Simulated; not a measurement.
WS2: largest V_zz and pressure against volume scale

Results calculated with an electronic-structure code, not measured. Periodic Kohn-Sham DFT of a crystal at fixed atoms, scaled to volume_scale times the given cell; pressure positive in compression, energy less spherical unpolarised free atoms, largest_vzz the field gradient of largest size among the nuclei.

The cell before it is scaled or strained (space group R3m, No. 160):
```
cell vectors (Å)
   1.5790     0.9116     6.1633
  -1.5790     0.9116     6.1633
   0.0000    -1.8233     6.1633
atoms (fractions of the cell vectors)
W   0.00000  0.00000  0.00000
S   0.75030  0.75030  0.75030
S   0.58100  0.58100  0.58100
```

Settings of every row: method all-electron PAW; functional PBE; relativity scalar; k mesh 13x13x13; filling fermi-dirac; smearing width 0.08 eV; nucleus gaussian.

Atom start moment: 0 on all atoms.

Limits: a layered crystal: even scaling strains the bonds within the layers, so this curve is stiffer than the crystal under pressure; field gradient without spin-orbit coupling on heavy atoms; no spin-orbit coupling on heavy atoms.

| row | volume scale | V (Å³/atom) | largest V_zz (1e21 V/m^2) | pressure (GPa) |
| --- | --- | --- | --- | --- |
| 1 | 0.94 | 16.679 | ? | ? |
| 2 | 0.96 | 17.034 | -17.748 | 12.452 |
| 3 | 0.98 | 17.389 | -17.32 | 8.34 |
| 4 | 0.99 | 17.566 | -17.109 | 6.44 |
| 5 | 1.01 | 17.921 | -16.712 | 2.926 |
| 6 | 1.02 | 18.099 | -16.526 | 1.302 |
| 7 | 1.04 | 18.454 | -16.143 | -1.702 |
| 8 | 1.06 | 18.808 | -15.77 | -4.406 |

Question: what largest V_zz and pressure should row 1 give?

Worked fit of largest V_zz. Take t = volume scale − 1. The shown rows have t = -0.04, -0.02, -0.01, 0.01, 0.02, 0.04, 0.06. Least squares give largest V_zz = −16.9132 + 20.064 × t − 17.84 × t² 1e21 V/m^2; a straight line predicts inner rows, each left out in turn, worse (root mean square 0.016 against 0.0066 1e21 V/m^2). The rows lie off it by -0.004, 0.002, 0.007, 0.002, -0.007, -0.004, 0.004 (root mean square 0.0047 1e21 V/m^2). The withheld row has t = -0.06, so the fit gives −16.9132 + 20.064 × (-0.06) − 17.84 × (-0.06)² = -18.181 1e21 V/m^2.

The calculation gave -18.189 1e21 V/m^2. The fit lies 0.008 1e21 V/m^2 (0.33 % of the column's range) above it; its largest miss of a shown row is 0.007 1e21 V/m^2. This row lies beyond the range of the fit.

Worked fit of pressure. Take u = (V_r/V)^(2/3) − 1 with V_r = 17.921 Å³ an atom, which is twice the finite (Eulerian) strain; such expansions in the strain, on which the Birch-Murnaghan equation of state is built, carry the rest volume and the bulk modulus. The shown rows have u = 0.03442, 0.02029, 0.01343, 0, -0.00657, -0.01935, -0.03169. Least squares give pressure = 2.9289 + 252.328 × u + 682.66 × u² + 739.6 × u³ GPa; a parabola predicts inner rows, each left out in turn, worse (root mean square 0.0086 against 0.0048 GPa). The rows lie off it by -0.001, 0.004, -0.003, -0.003, 0.002, 0.001, -0.001. The pressure vanishes at u = -0.0120, or V = 18.25 Å³ an atom, and there the bulk modulus at fixed shape and fractions is B = −V dP/dV = (2/3)(1 + u) dP/du = 156 GPa. Letting shape and atoms relax would as a rule lower it, by much in layered, chain or molecular crystals. The withheld row has u = 0.04905, so the fit gives 2.9289 + 252.328 × (0.04905) + 682.66 × (0.04905)² + 739.6 × (0.04905)³ = 17.035 GPa.

The calculation gave 17.018 GPa. The fit lies 0.017 GPa (0.079 % of the column's range) above it; its largest miss of a shown row is 0.004 GPa. This row lies beyond the range of the fit.

Cost: 8 timed runs behind this (inputs of 3 atoms) took 41 s to 2.2 min of wall time each (median 74 s), on one thread of Arm Neoverse V1 or Intel Xeon 6975P-C (Granite Rapids). Launch command: `dft run input.yaml --threads 1 --pin off --max-ram 4096MiB --backend cpu --events-out ev --progress --plain --runs-dir out`. The hosts were shared, and the program was a development build.
